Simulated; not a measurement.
## Tuning one run: PBE molecular dynamics, NbRh (P4/mmm), on 56 threads, Neoverse N1

Program: an electronic-structure code. No other job shared the machine, and each run was timed once from launch to exit. Hardware: an Arm Neoverse N1 node (56 of its 64 cores, memory capped at 64 GiB). Times and memory are rounded to two significant figures, and ratios are formed from the unrounded values. A row is a single run, so small differences between rows aren't established. Precision is the program's default, which can work at lower precision in parts of a run.

Commands are shown without the flags for output files and display.

The folder soft_1 holds one of the program's own sets of PAW files, generated with PBE and used with every functional where the input names it.

* atoms: 2
* valence electrons: 30
* cell volume: 31.67 Å³
* cutoff (chosen by the program): 420 eV
* k mesh: 11×11×9
* k points solved: 545
* symmetry operations used (translations within a supercell counted): 1
* plane waves at Γ: 625
* dense FFT grid: 20×20×27
* bands at the start: 19
* spin: none
* first density: superposed atoms

The input file:

```yaml
crystal:
  lattice:
    - [2.856671, 0.000000, 0.000000]
    - [0.000000, 2.856671, 0.000000]
    - [0.000000, 0.000000, 3.880372]
  atoms:
    - { symbol: Nb, position: [0.000000, 0.000000, 0.000000] }
    - { symbol: Rh, position: [0.500000, 0.500000, 0.500000] }
kpoints:
  mp_grid: { grid: [11, 11, 9] }
hamiltonian:
  xc: pbe
  pseudopotentials: { paw: { folder: soft_1 } }
scf:
  occupations: { method: fermi_dirac, width: 0.05 }
md: { ensemble: nvt_langevin, temperature: 1200, timestep: 1.0, n_steps: 20, initial_velocities: maxwell_boltzmann, seed: 1 }
```

Base command:

```bash
taskset -c 8-63 dft run input.yaml --backend cpu --max-ram 64GiB
```

Each row changes one flag of the command or one key of the input.

| change | wall time | against the base | SCF clock | outside it | dense FFT grid | SCF iterations | residual at close of the first SCF (eV) | CPU time | host memory (GiB) |
| --- | --- | --- | --- | --- | --- | --- | --- | --- | --- |
| none | 16 s | 1.0 | 16 s | 0.63 s | 20×20×27 | 93 | 2e-9 | 12 min | 1.4 |
| none (run again) | 16 s | 1.0 | 16 s | 0.61 s | 20×20×27 | 93 | 2e-9 | 12 min | 1.4 |
| scf.mixing: { beta: 0.4 } | 17 s | 1.1 | 17 s | 0.64 s | 20×20×27 | 109 | 1e-10 | 13 min | 1.4 |
| scf.mixing: { beta: 0.1 } | 19 s | 1.2 | 18 s | 0.63 s | 20×20×27 | 129 | 5e-10 | 15 min | 1.4 |

The SCF clock is the program's own. It runs from the start of the first SCF loop to the final result and holds forces, stress, later SCFs and response steps. Outside it lie start-up, exit and the set-up ahead of the first loop, which depends on the cell and the method.

SCF iterations are those that the program logged, summed over all steps and exchange cycles of a run; an SCF made in search of a lower state can go uncounted. Steps are those that the program logged, the start of a trajectory included. For molecular dynamics the program switches the space group off, so only time reversal reduces the mesh.

The repeat differs from the base by under 1 %; one repeat gives only a first idea of the noise.

Any of these changes can move the last digits, and in magnets or hard cases the state reached. These set the accuracy outright and can move results by much more, which the times don't show: basis.ecutrho_ratio: 12.

Q: What does the change «basis.ecutrho_ratio: 12» do to the time?

A: The run took 17 s, about 5 % more than the base, in 93 SCF iterations against 93. It has 36×36×45 points in the dense FFT grid, against 20×20×27.
